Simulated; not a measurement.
Here is a calculation.

File input.yaml:

```yaml
crystal:
  lattice:
    - [-1.977571, 1.977571, 4.491512]
    - [1.977571, -1.977571, 4.491512]
    - [1.977571, 1.977571, -4.491512]
  atoms:
    - { symbol: Nb, position: [0.0, 0.0, 0.0] }
    - { symbol: Ti, position: [0.5, 0.5, 0.0] }
    - { symbol: Ti, position: [0.25, 0.75, 0.5] }
    - { symbol: Ti, position: [0.75, 0.25, 0.5] }
hamiltonian:
  xc: pbesol
  pseudopotentials: { kind: paw }
kpoints:
  mp_grid: { grid: [9, 9, 9] }
scf:
  occupations: { method: fermi_dirac, width: 0.05 }
output:
  forces: true
  stress: true
  eigenvalues: true
relax:
  f_tol: 0.01
  max_steps: 40
  cell: { stress_tol: 0.05 }
```

Potentials or basis: built-in PAW.

Command:

```bash
$ dft run input.yaml --threads 2 --pin off --max-ram 5632MiB --backend cpu --events-out ev --progress --plain --runs-dir out
```

**Question.** Estimate the space group after relaxing (to 0.05 Å).

**Answer.** I4/mmm (No. 139).

**Question.** Predict the relaxed volume.

**Answer.** 16.85 Å³/atom.

**Question.** Estimate the band gap on the k mesh.

**Answer.** None (metal or under the smearing width).

Final structure:
```yaml
crystal:
  lattice:
    - [-1.95054, 1.95054, 4.42969]
    - [1.95054, -1.95054, 4.42969]
    - [1.95054, 1.95054, -4.42969]
  atoms:
    - { symbol: Nb, position: [0.00000, 0.00000, 0.00000] }
    - { symbol: Ti, position: [0.50000, 0.50000, 0.00000] }
    - { symbol: Ti, position: [0.25000, 0.75000, 0.50000] }
    - { symbol: Ti, position: [0.75000, 0.25000, 0.50000] }
```

Caveat: the PAW data sets come from PBE, with cores solved anew for the run's functional, which leaves a small shift of forces and pressure.

Time and hardware: the PBEsol cell relaxation behind this (4 atoms in its input) needed 33 s (wall time) on 2 threads of Intel Xeon Platinum 8259CL (Skylake/Cascade Lake), with a peak memory of 0.54 GiB. The host was shared, so the time is rough. The program was a development build.
